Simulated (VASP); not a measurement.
The system is CsAu.

```
Cs Au
1.0
     4.25800    0.00000    0.00000
     0.00000    4.25800    0.00000
     0.00000    0.00000    4.25800
Cs Au
1 1
Direct
  0.50000 0.50000 0.50000
  0.00000 0.00000 0.00000
```

```yaml
Program: VASP 6.6.1
Task: relaxation of cell and atoms
Functional: PBEsol
Potentials_or_basis: VASP PAW PBE potentials, release 64 (Cs_sv, Au)
Cutoff: 600 eV
k_mesh: 6 × 6 × 6
Occupations: gaussian, width 0.02 eV
Spin: no spin polarisation
```

At the start: pressure -0.8 GPa; volume 38.60 Å³/atom.

**Question.** How do energy, volume and symmetry change on relaxing?

**Answer.** Over 3 steps the energy falls by 6.0 meV/atom and the volume is 36.35 Å³/atom (-5.8 %); space group Pm-3m (No. 221, to 0.05 Å).

The path:
```
step  energy change (eV)  largest force (eV/Å)  pressure (GPa)  volume (Å³)
   1              0.0000                0.0000           -0.79        77.20
   2             -0.0083                0.0000           -0.46        75.10
   3             -0.0120                0.0000           -0.02        72.71
```

Final structure:
```xyz
2
Lattice="4.1738 0.0000 0.0000 0.0000 4.1738 0.0000 0.0000 0.0000 4.1738" Properties=species:S:1:pos:R:3 pbc="T T T"
Cs    2.0869    2.0869    2.0869
Au    0.0000    0.0000    0.0000
```

Caveat: the PAW data sets were made with another functional, which shifts forces and pressure a little.

Timing: the PBEsol cell relaxation behind this (2 atoms in its input) took 42 s on one MPI rank of AMD EPYC 9R14 (Zen 4). Launch command: `mpirun -np 1 vasp_std > vasp.out`. The host was shared with other jobs, which can slow a run.
